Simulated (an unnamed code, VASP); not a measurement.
# Two plane-wave programs on Mn

```
CELL_PARAMETERS angstrom
2.45500 0.00000 0.00000
-1.22750 2.12609 0.00000
0.00000 0.00000 3.98925
ATOMIC_POSITIONS crystal
Mn 0.66667 0.33333 0.75000
Mn 0.33333 0.66667 0.25000
```

This isn't the form of Mn at room conditions, which is a 58-atom cubic cell.

Alike in both runs: functional r2SCAN; k mesh 21 × 21 × 10; occupations gaussian, width 0.1 eV; no spin polarisation.

The unnamed code relaxed the structure, and its values are those at the end. VASP's run is a single point on that final structure, the one shown.

|  | VASP | unnamed code |
| --- | --- | --- |
| version | VASP 6.6.1 | unnamed code |
| potentials or method | VASP PAW PBE potentials, release 64 (Mn_pv) | scalar-relativistic, plane waves, PAW |
| plane-wave cutoff (eV) | 520 | 500 |
| valence electrons in the cell | 26 | 30 |

The unnamed code gave:

```
gap on the k mesh at the Fermi level (eV) : none
pressure (GPa)                            : 0.0
```

Problem. Estimate VASP's values.

Solution. gap on the k mesh at the Fermi level (eV): none; pressure (GPa): 0.3.

A gap of «none» marks a metal or a gap that the smearing closes. With one functional, cell and mesh, what is left measures potentials, basis and numerics. The two sets of potentials don't hold the same shells in valence.

Caveats: the PAW data sets were made with another functional, which shifts forces and pressure a little (VASP); the run has no spin polarisation. Spin polarisation is off, so any magnetic state and its effect on volume and gap are missing.
